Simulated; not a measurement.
# Bands of CaPd

```xyz
2
Lattice="3.5057 0.0000 0.0000 0.0000 3.5057 0.0000 0.0000 0.0000 3.5057" Properties=species:S:1:pos:R:3 pbc="T T T"
Ca    0.0000    0.0000    0.0000
Pd    1.7528    1.7528    1.7528
```

Atoms are numbered in the order listed.

Conventional cell: a = 3.506 Å, b = 3.506 Å, c = 3.506 Å, α = 90.00°, β = 90.00°, γ = 90.00°. Ca (atom 1) is surrounded by 8 Pd at 3.04 Å. Pd (atom 2) is surrounded by 8 Ca at 3.04 Å.

The cell is the one relaxed in the Materials Project (mp-213), not relaxed further here; entries there can be hypothetical.

Spin polarisation is left out, and whether a magnetic state lies lower isn't shown here.

Level of theory: DFT, PBEsol, all-electron LAPW, scalar-relativistic.

Numerical set-up: a Γ-centred 12×12×12 k mesh, Fermi–Dirac smearing of 0.05 eV, basis error target 0.25 meV/atom, no spin polarisation.

Points in fractions of the reciprocal vectors of this cell: Γ (0, 0, 0), X (0, 0.5, 0), M (0.5, 0.5, 0), R (0.5, 0.5, 0.5). The path joins them by straight lines in the order Γ–X–M–Γ–R–X–R–M; legs that retrace an earlier one aren't tabulated. Energies are in eV from the Fermi level.

Problem. Is there a gap?

Solution. none: bands cross the Fermi level, a metal.

Problem. List the levels between -5 and 3 eV at the symmetry points.

Solution. 
Γ: -3.30 (×2), -1.94 (×3)
X: -3.18, -2.86, -2.19 (×2), -1.80, -1.60, -0.32, 2.31
M: -3.34, -3.28, -2.47 (×2), -1.37, 0.24, 1.47 (×2)
R: -2.75 (×3), -1.34 (×2), 0.49 (×3)

Time and hardware: the run behind this (2 atoms in its input) took 30 s (wall time) on one thread of Arm Neoverse V1, with a peak memory of 0.45 GiB. Command: `dft run input.yaml --threads 1 --pin off --max-ram 2048MiB --backend cpu --events-out ev --progress --plain --runs-dir out`. The host was shared with other jobs. The program was a development build.
